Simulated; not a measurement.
**C with Al replacing C: gradients before and after relaxing the atoms**

Start: a supercell of C (space group P6_3mc) built from a COD entry (the entry's cell lengths or inner coordinates differ somewhat from later room-temperature determinations), with all atoms left at the host's positions.

Space group P3m1 (No. 156); a = 7.4100, c = 6.7900 Å, γ = 120.00°.

```csv
site,Wyckoff,site symmetry,x,y,z
C1,3d,.m.,0.8889,0.7778,0.0000
C3,3d,.m.,0.8889,0.4444,0.0000
C4,3d,.m.,0.2222,0.7778,0.0000
C10,3d,.m.,0.8889,0.7778,0.5000
C12,3d,.m.,0.8889,0.4444,0.5000
C13,3d,.m.,0.2222,0.7778,0.5000
Al,1a,3m.,0.0000,0.0000,0.0050
C20,6e,1,0.0000,0.3333,0.0050
C24,1b,3m.,0.3333,0.6667,0.0050
C26,1c,3m.,0.6667,0.3333,0.0050
C28,3d,.m.,0.1111,0.8889,0.5050
C30,3d,.m.,0.1111,0.5556,0.5050
C32,3d,.m.,0.4444,0.2222,0.5050
```

One atom of each set is listed.

All values are calculated (DFT, PBE, plane waves and PAW, scalar-relativistic, 420 eV cutoff, Γ-centred 3×3×3 k-points, Fermi–Dirac smearing 0.01 eV, cell charge -1), not measured.

The largest force at the start is 26 eV/Å. Relaxing the ions at fixed cell moves them by 1.142 Å at most (atom 19, Al) and 0.229 Å rms.

| site | moved (Å) | first shell before | first shell after | V_zz before (10²¹ V/m²) | η before |
| --- | --- | --- | --- | --- | --- |
| C1 | 0.256 | 2 C at 1.43 Å, 1 Al at 1.43 Å | 2 C at 1.40 Å, 1 Al at 1.85 Å | -5.84 | 0.37 |
| C4 | 0.053 | 3 C at 1.43 Å | 3 C at 1.42–1.44 Å | 1.77 | 0.03 |
| C10 | 0.062 | 3 C at 1.43 Å | 3 C at 1.42–1.43 Å | 2.21 | 0.01 |
| C13 | 0.017 | 3 C at 1.43 Å | 3 C at 1.42–1.43 Å | 2.19 | 0.00 |
| Al | 1.142 | 3 C at 1.43 Å | 3 C at 1.85 Å | 20.6 | 0.00 |
| C20 | 0.111 | 3 C at 1.43 Å | 3 C at 1.40–1.44 Å | 3.02 | 0.23 |
| C26 | 0.298 | 3 C at 1.43 Å | 3 C at 1.43 Å | 2.51 | 0.00 |
| C28 | 0.022 | 3 C at 1.43 Å | 3 C at 1.43 Å | 1.86 | 0.00 |
| C30 | 0.025 | 3 C at 1.43 Å | 3 C at 1.42–1.43 Å | 1.84 | 0.00 |
| C32 | 0.015 | 3 C at 1.43 Å | 3 C at 1.42 Å | 1.82 | 0.00 |

(1) How do the gradients change?

## Answers

(1) 

```csv
site,V_zz after,η after,change of V_zz
C1,-4.07,0.99,+1.77
C4,1.48,0.15,-0.29
C10,2.13,0.12,-0.08
C13,2.03,0.11,-0.16
Al,7.94,0.00,-12.68
C20,2.55,0.37,-0.47
C26,1.59,0.00,-0.92
C28,1.82,0.12,-0.04
C30,1.89,0.01,+0.05
C32,1.69,0.11,-0.13
```

The largest change of V_zz is on Al, from 20.6 to 7.94. In per cent, |V_zz| changes by -37 to +3 on C, -61 on Al (all sites that start above 0.5). Where |V_zz| stays above 0.1, η moves most on C1, from 0.37 to 0.99. The table leaves out 3 of the 13 sites, with |V_zz| up to 2.61; their tensors move by 0.07 at most along any direction. The statements above cover all sites. The host's own positions weren't relaxed first, so part of the change far from the defect can be the host's relaxation.

The defect repeats with the cell of 36 atoms, so it feels its images: sites between two images don't show the values beside a lone defect, and zeros or small values of η there can come from the images' arrangement. C carries a gradient in the pure host already, so the values there aren't the defect's effect alone. A uniform background compensates the cell's charge.
Before: The cell keeps the host's lattice, where the PBE pressure is 19 GPa (in a charged cell this depends on the convention for the mean potential). The neighbours have not yet relaxed around the defect (largest force 26 eV/Å), so the values at and beside it are those of a strained start, not of the defect in a real crystal.
After: The relaxation keeps the site symmetry 3m of the start, so the impurity can move only along its axis; a start off the site could end lower.

Of two timed runs behind this (inputs of 36 atoms), the shorter took 39 s of wall time and the longer 4.2 min, on one thread of Arm Neoverse V2. Launch command: `dft run input.yaml --threads 1 --pin off --max-ram 2560MiB --backend cpu --events-out ev --progress --plain --runs-dir out`. The machines were shared, and the program was a development build.
